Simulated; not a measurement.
Runs of the program on TiTeSe. The structure is trigonal, space group P3m1 (No. 156). Conventional cell: a = 3.685 Å, b = 3.685 Å, c = 6.635 Å, α = 90.00°, β = 90.00°, γ = 120.00°. Around Te (site symmetry 3m) lie 3 Ti at 2.79 Å. Se (site symmetry 3m) is surrounded by 3 Ti at 2.54 Å. Ti (site symmetry 3m) is surrounded by 3 Se at 2.54 Å and 3 Te at 2.79 Å. The cell comes from a database or a generator and needn't be the stable form of this composition.

```csv
task,level,cell,cutoff (eV),basis error allowed,gap on the mesh (eV),pressure (GPa),V0 of scaled cells (Å³/atom),B0 (GPa),largest force (eV/Å)
single point,PBEsol,"atoms moved at random, drawn with an rms of 0.05 Å",275,0.001 eV/atom,none,-2.9,-,-,0.77
single point,PBEsol,as given,270,0.001 eV/atom,none,-2.7,-,-,0.10
equation of state,PBEsol,as given,-,0.001 eV/atom,-,-,24.99,(a),-
equation of state,r2SCAN,as given,-,0.002 eV/atom,-,-,25.98,(b),-
```

Alike in all rows: potentials or basis all-electron LAPW, scalar-relativistic; no spin polarisation; k mesh 8 × 8 × 4; smearing fermi-dirac 0.05 eV.

**Question.** Estimate the missing entries.

**Answer.** (a) 72; (b) 71.

Caveats: this functional lacks dispersion, which binds the layers, so the pressure and a relaxed spacing across them are unreliable (some runs); the cell was scaled at fixed shape and fractional positions, which overstates the stiffness of a crystal with free parameters, most of all of layers and chains (some runs).

A k mesh can miss the band edges, and the runs leave out spin-orbit coupling on Se, Te.

A gap of «none» marks a metal or a gap under the smearing width.

Wall time of the runs with 3 atoms in the input: PBEsol single point (2 runs), 14 to 62 s each on 2 threads of Intel Xeon Platinum 8488C (Sapphire Rapids); r2SCAN equation of state, 58 s on 2 threads of AMD EPYC 9R45 (Zen 5); PBEsol equation of state, 1.7 min on 2 threads of Intel Xeon Platinum 8488C (Sapphire Rapids). This isn't a like-for-like benchmark. The hosts were shared, and the program was a development build.
